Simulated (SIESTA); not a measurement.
## ScS under changes of volume

One of the cells (17.578 Å³/atom); the others are scaled copies at fixed shape and fractional positions:

```
Sc S
1.0
     0.00000    2.60011    2.60011
     2.60011    0.00000    2.60011
     2.60011    2.60011    0.00000
Sc S
1 1
Direct
  0.50000 0.50000 0.50000
  0.00000 0.00000 0.00000
```

| Item | Value |
| --- | --- |
| Program | SIESTA 5.4.2 |
| Functional | PBE |
| Potentials or basis | PseudoDojo 0.4 standard (PBE files) |
| Basis | DZP (energy shift 0.002 Ry; radii capped at 9.5 bohr) |
| Grid cutoff | 800 Ry |
| Energy shift | 0.002 Ry |
| k mesh | 9 × 9 × 9 |
| Occupations | fermi-dirac, width 0.05 eV |
| Spin | no spin polarisation |

```tsv
volume (Å³/atom)	energy over the lowest point (meV/atom)	pressure (GPa)
16.199	56.47	11.9
16.544	34.10	8.9
16.889	?	?
17.578	1.29	1.6
17.923	0.00	-0.4
18.267	2.83	-2.2
```

Task: What does the run at 16.889 Å³/atom give?

Result: Energy over the lowest point 17.86 meV/atom; pressure 6.3 GPa.

Worked out: A Birch-Murnaghan fit of order 3 (a polynomial in V^(-2/3)) to the other rows has its minimum at 17.85 Å³/atom with B0 = V·E''(V) = 100 GPa and B' = 4.1. It gives 17.82 meV/atom at 16.889 Å³/atom, against the run's 17.86, and -dE/dV = 6.2 GPa, against 6.3.

Energies are extrapolated to zero smearing.

Caveats: semicore shells carry a single zeta, which can move pressures by several GPa and volumes by a few percent; the basis of atomic orbitals isn't converged, which shifts pressures, moduli and gaps.

Timing: 6 timed runs behind this (PBE single point; inputs of 2 atoms) took 45 to 53 s of wall time each (median 49 s), on one thread of Arm Neoverse V2. Launch command of the longest: `siesta < ScS.fdf > ScS.out 2>&1`. The hosts were shared with other jobs, which can slow a run.
